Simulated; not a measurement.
# Electric field gradients in TiO at a changed volume

The cell is a COD entry, relaxed with PBE at fixed cell and then changed (volume scaled by 0.96, ions relaxed).

Space group C2/m (No. 12); a = 9.2138, b = 4.0860, c = 5.7759 Å, β = 107.53°.

```csv
site,Wyckoff,site symmetry,x,y,z
Ti1,2c,2/m,0.0000,0.0000,0.5000
Ti2,4i,m,0.3386,0.0000,0.1744
Ti4,4i,m,0.3500,0.0000,0.6740
O6,4i,m,0.1697,0.0000,0.3406
O8,4i,m,0.1712,0.0000,0.8333
O10,2b,2/m,0.5000,0.0000,0.0000
```

One atom of each set is listed; the run and its k-mesh use a cell of 10 atoms with edges of 5.04, 5.04, 5.78 Å.

Computed with an electronic-structure code: DFT, PBE, plane waves and PAW, scalar-relativistic, collinear spin, 420 eV cutoff, Γ-centred 10×10×7 k-points, Fermi–Dirac smearing 0.05 eV. Start moments as typed (μB): 2 on each Ti, none on the rest.

V_zz is the principal component of the electric field gradient with the largest magnitude, η = (V_xx − V_yy)/V_zz and C_Q = eQV_zz/h.

Ti-49: I = 7/2, Q = 247.0 mb; ¹⁷O: I = 5/2, Q = -25.58 mb. Q values from Pyykkö, Mol. Phys. 116, 1328 (2018).

```json
{"site": "Ti1", "atoms": "1", "first shell": "4 O at 2.04–2.09 Å", "V_zz (10²¹ V/m²)": "-6.58", "η": "0.45", "C_Q (MHz)": "-39.3"}
{"site": "Ti2", "atoms": "2", "first shell": "5 O at 2.03–2.10 Å", "V_zz (10²¹ V/m²)": "-2.00", "η": "0.23", "C_Q (MHz)": "-11.9"}
{"site": "Ti4", "atoms": "2", "first shell": "5 O at 1.97–2.13 Å", "V_zz (10²¹ V/m²)": "-2.98", "η": "0.14", "C_Q (MHz)": "-17.8"}
{"site": "O6", "atoms": "2", "first shell": "5 Ti at 2.04–2.13 Å", "V_zz (10²¹ V/m²)": "1.19", "η": "0.26", "C_Q (MHz)": "-0.737"}
{"site": "O8", "atoms": "2", "first shell": "5 Ti at 2.04–2.12 Å", "V_zz (10²¹ V/m²)": "0.86", "η": "0.29", "C_Q (MHz)": "-0.531"}
{"site": "O10", "atoms": "1", "first shell": "4 Ti at 1.97–2.03 Å", "V_zz (10²¹ V/m²)": "-2.89", "η": "0.37", "C_Q (MHz)": "1.79"}
```

The run finds no gap above 0.1 eV (a metal, or nearly one), so the gradients can move by 10 % or more with the k-mesh. Semilocal functionals can leave a metal where correlation in the d or f shell opens a gap in the real compound, and that would change the values at and beside Ti. At this changed cell the PBE pressure is 10 GPa. The start moments die out, and the run ends without spin.

The relaxation (4 steps) took 1.9 min of wall time (7.2 min of CPU time) and 2.2 GiB at its peak, on 4 threads of Intel Xeon 6975P-C (Granite Rapids) (x86_64; 16 cores open to the job, memory cap 8.0 GiB, no GPU), a shared host with a load of 0.6 a core.
